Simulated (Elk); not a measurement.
The system is CaO.

```
CELL_PARAMETERS angstrom
0.00000 2.40356 2.40356
2.40356 0.00000 2.40356
2.40356 2.40356 0.00000
ATOMIC_POSITIONS crystal
Ca 0.00000 0.00000 0.00000
O 0.50000 0.50000 0.50000
```

The cell is a database's computed one.

Base run:

| Quantity | Value |
| --- | --- |
| Program | Elk 11.2.3 (patched build) |
| Functional | TB-mBJ |
| Potentials or basis | APW+lo |
| rgkmax | 8 |
| k mesh | 10 × 10 × 10 |
| Occupations | fermi-dirac, width 0.05 eV |
| Spin | no spin polarisation |

Its results: band gap on the k mesh 5.21 eV, indirect (least direct gap 5.53 eV).

The run is repeated on the same cell with these changes: functional from TB-mBJ to LDA. What comes out?

Band gap on the k mesh 3.48 eV, indirect (least direct gap 3.86 eV).

Caveats: this is a model potential without an energy functional, so only levels have meaning (some runs).

Not every run made on this cell is shown here.

Wall time of the runs with 2 atoms in the input: LDA band structure, 8.4 s; TB-mBJ band structure, 35 s. They ran on 4 threads of AMD EPYC 7R43 (Zen 3). Launch command: `OMP_NUM_THREADS=4 elk`. The times give a sense of scale, and aren't a controlled comparison. The hosts were shared with other jobs.
